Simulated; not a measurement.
A series in volume scale on YAs

All results are calculated. Periodic Kohn-Sham DFT of a crystal at fixed atoms, scaled to volume_scale times the given cell; pressure positive in compression, energy less spherical unpolarised free atoms, largest_vzz the field gradient of largest size among the nuclei.

The cell before it is scaled or strained (space group Fm-3m, No. 225):
```
YAs
1.0
      0.0000     2.8930     2.8930
      2.8930     0.0000     2.8930
      2.8930     2.8930     0.0000
Y As
1 1
Direct
  0.00000 0.00000 0.00000
  0.50000 0.50000 0.50000
```

Settings of every row: method frozen-core PAW; functional PBEsol; relativity scalar; k mesh 12x12x12; filling fermi-dirac; smearing width 0.05 eV; wave cutoff 420 eV; paw set soft_2.

Atom start moment: 0 on all atoms.

Limits: PAW files made with PBE.

```
row  volume scale  V (Å³/atom)  pressure (GPa)
  1          0.94        22.76            3.79
  2          0.96       23.244           1.819
  3          0.98       23.729            0.04
  4          0.99       23.971          -0.783
  5             1       24.213          -1.565
  6          1.01       24.455          -2.308
  7          1.02       24.697          -3.013
  8          1.04       25.181               ?
  9          1.06       25.666            -5.5
```

Question: what pressure should row 8 give?

Worked fit of pressure. Take u = (V_r/V)^(2/3) − 1 with V_r = 24.092 Å³ an atom, which is twice the finite (Eulerian) strain; such expansions in the strain, on which the Birch-Murnaghan equation of state is built, carry the rest volume and the bulk modulus. The shown rows have u = 0.03864, 0.02418, 0.01017, 0.00336, -0.00333, -0.00992, -0.0164, -0.04131. Least squares give pressure = −1.1793 + 116.684 × u + 300.69 × u² + 195 × u³ GPa; a parabola predicts inner rows, each left out in turn, worse (root mean square 0.0032 against 0.0017 GPa). The rows lie off it by 0.000, -0.002, 0.001, 0.001, 0.000, -0.001, 0.000, 0.000. The pressure vanishes at u = 0.0099, or V = 23.74 Å³ an atom, and there the bulk modulus at fixed shape and fractions is B = −V dP/dV = (2/3)(1 + u) dP/du = 82.6 GPa. The withheld row has u = -0.02904, so the fit gives −1.1793 + 116.684 × (-0.02904) + 300.69 × (-0.02904)² + 195 × (-0.02904)³ = -4.319 GPa.

The calculation gave -4.321 GPa. The fit lies 0.002 GPa (0.022 % of the column's range) above it; its largest miss of a shown row is 0.002 GPa.

Time and hardware: 9 timed runs behind this (inputs of 2 atoms) took 2.6 to 15 s of wall time each (median 4.9 s), on one thread of Arm Neoverse V1 or Intel Xeon 6975P-C (Granite Rapids). Launch command: `dft run input.yaml --threads 1 --pin off --max-ram 3072MiB --backend cpu --events-out ev --progress --plain --runs-dir out`. The hosts were shared, so the times are rough. The program was a development build.
